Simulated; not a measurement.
The system is SiO2.

```xyz
12
Lattice="5.0691 0.0000 0.0000 -2.5345 4.3899 0.0000 0.0000 0.0000 8.5585" Properties=species:S:1:pos:R:3 pbc="T T T"
Si    0.0000    2.9266    3.7411
Si    0.0000    2.9266    0.5381
Si    2.5345    1.4633    4.8174
Si    2.5345    1.4633    8.0204
O     2.1354    0.0000    0.0000
O     0.0000    2.9266    2.1396
O     2.5345    1.4633    6.4189
O    -1.4668    2.5406    4.2792
O     1.4668    2.5406    0.0000
O     2.9337    0.0000    4.2792
O     1.0677    1.8493    4.2792
O    -1.0677    1.8493    0.0000
```

The cell comes from a database or a generator and needn't be the stable form of this composition.

```yaml
Program: an electronic-structure code
Task: relaxation of cell and atoms
Functional: RPBE
Potentials_or_basis: built-in PAW
Cutoff: "420 eV (not typed: the program's choice for these potentials)"
k_mesh: 6 × 6 × 3
Occupations: fermi-dirac, width 0.05 eV
Spin: no spin polarisation
```

At the start: volume 15.87 Å³/atom.

Q: How do energy, volume and symmetry change on relaxing?

A: It ends after 8 steps and the volume is 16.53 Å³/atom (+4.1 %); space group P6_322 (No. 182, to 0.05 Å).

Step by step:
```
step  energy change (eV)  largest force (eV/Å)  volume (Å³)
   1              0.0000                0.3803       190.45
   2             -0.1030                0.2012       194.29
   3             -0.1340                0.0286       198.28
   4             -0.1353                0.0188       198.03
   5             -0.1373                0.0036       197.48
   6             -0.1607                0.0036       197.48
   7             -0.1592                0.0010       198.32
   8             -0.1614                0.0010       198.32
```

Final structure:
```
Si O
1.0
     5.13949    0.00000    0.00000
    -2.56975    4.45093    0.00000
     0.00000    0.00000    8.66959
Si O
4 8
Direct
  0.33333 0.66667 0.43728
  0.33333 0.66667 0.06272
  0.66667 0.33333 0.56272
  0.66667 0.33333 0.93728
  0.42045 0.00000 0.00000
  0.33333 0.66667 0.25000
  0.66667 0.33333 0.75000
  0.00000 0.57955 0.50000
  0.57955 0.57955 0.00000
  0.57955 0.00000 0.50000
  0.42045 0.42045 0.50000
  0.00000 0.42045 0.00000
```

Caveat: the plane-wave basis is chosen anew once the cell has moved, so the energies of steps on either side of that aren't comparable; the pressure holds a Pulay correction of +0.4 GPa for the finite cutoff; the PAW data sets come from PBE, with cores solved anew for the run's functional, which leaves a small shift of forces and pressure.

Timing: the RPBE cell relaxation behind this (12 atoms in its input) needed 29 s (wall time) on 4 threads of Arm Neoverse V1, with a peak memory of 0.54 GiB. Launch command: `dft run input.yaml --threads 4 --pin off --max-ram 11264MiB --backend cpu --events-out ev --progress --plain --runs-dir out`. The host was shared, so the time is rough. The program was a development build.
